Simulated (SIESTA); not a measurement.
Write the native input for SIESTA 5.4.2 that does the following.

| Item | Value |
| --- | --- |
| Task | band structure |
| Functional | PBEsol |
| Potentials or basis | PseudoDojo 0.4 standard (PBEsol files) |
| Basis | DZP (energy shift 0.003 Ry; two zetas on semicore shells) |
| Grid cutoff | 800 Ry |
| Energy shift | 0.003 Ry |
| k mesh | 8 × 8 × 8 |
| Occupations | fermi-dirac, width 0.05 eV |
| Spin | no spin polarisation |

Crystal: LiBr.

```xyz
2
Lattice="0.0000 2.7506 2.7506 2.7506 0.0000 2.7506 2.7506 2.7506 0.0000" Properties=species:S:1:pos:R:3 pbc="T T T"
Br    2.7506    2.7506    2.7506
Li    0.0000    0.0000    0.0000
```

One way to write it, as run:

LiBr.fdf

```
SystemName                      LiBr
SystemLabel                     LiBr
NumberOfSpecies                 2
NumberOfAtoms                   2
%block ChemicalSpeciesLabel
  1  35 Br
  2   3 Li
%endblock ChemicalSpeciesLabel

LatticeConstant                 1.0 Ang
%block LatticeVectors
     0.0000000000     2.7506500000     2.7506500000
     2.7506500000     0.0000000000     2.7506500000
     2.7506500000     2.7506500000     0.0000000000
%endblock LatticeVectors
AtomicCoordinatesFormat         Fractional
%block AtomicCoordinatesAndAtomicSpecies
     0.5000000000     0.5000000000     0.5000000000  1  Br
     0.0000000000     0.0000000000     0.0000000000  2  Li
%endblock AtomicCoordinatesAndAtomicSpecies

%block kgrid.MonkhorstPack
    8   0   0  0.0
    0   8   0  0.0
    0   0   8  0.0
%endblock kgrid.MonkhorstPack
XC.Functional                   GGA
XC.Authors                      PBEsol
PAO.BasisSize                   DZP
PAO.EnergyShift                 0.003 Ry
Mesh.Cutoff                     800 Ry
OccupationFunction              FD
ElectronicTemperature           0.05 eV
MaxSCFIterations                120
SCF.MustConverge                false
SCF.Mixer.Method                Pulay
SCF.Mixer.Weight                0.25
SCF.Mixer.History               8
SCF.DM.Tolerance                5.0e-05
SCF.H.Tolerance                 1.0e-03 eV
WriteForces                     true
Charge.Mulliken                 end
BandLinesScale                  ReciprocalLatticeVectors
%block BandLines
    1    0.000000   0.000000   0.000000  \Gamma
   12    0.500000   0.000000   0.500000  X
    6    0.500000   0.250000   0.750000  W
    4    0.375000   0.375000   0.750000  K
   13    0.000000   0.000000   0.000000  \Gamma
   11    0.500000   0.500000   0.500000  L
    8    0.625000   0.250000   0.625000  U
    4    0.500000   0.250000   0.750000  W
    9    0.500000   0.500000   0.500000  L
    8    0.375000   0.375000   0.750000  K
    1    0.625000   0.250000   0.625000  U
    4    0.500000   0.000000   0.500000  X
%endblock BandLines
%block PAO.PolarizationScheme
  Li non-perturbative
%endblock PAO.PolarizationScheme
%block PAO.Basis
  Li 3
  n=1 0 2
    2.788 0.000
  n=2 0 2
    9.500 0.000
  n=2 1 1
    9.500
%endblock PAO.Basis
```

Potentials or basis: PseudoDojo 0.4 standard (PBEsol files), DZP (energy shift 0.003 Ry; two zetas on semicore shells).

Command:

```console
$ siesta < LiBr.fdf > LiBr.out 2>&1
```

Results of the run:

The pressure is -1.0 GPa, the band gap on the k mesh is 4.99 eV, direct and the band gap along the path is 4.98 eV, indirect (least direct gap 4.99 eV).

Caveat: the basis of atomic orbitals isn't converged, which shifts pressures, moduli and gaps.

Run time: 25 s on 1 thread of Arm Neoverse V1, with other jobs on the host, peak memory 0.28 GiB.
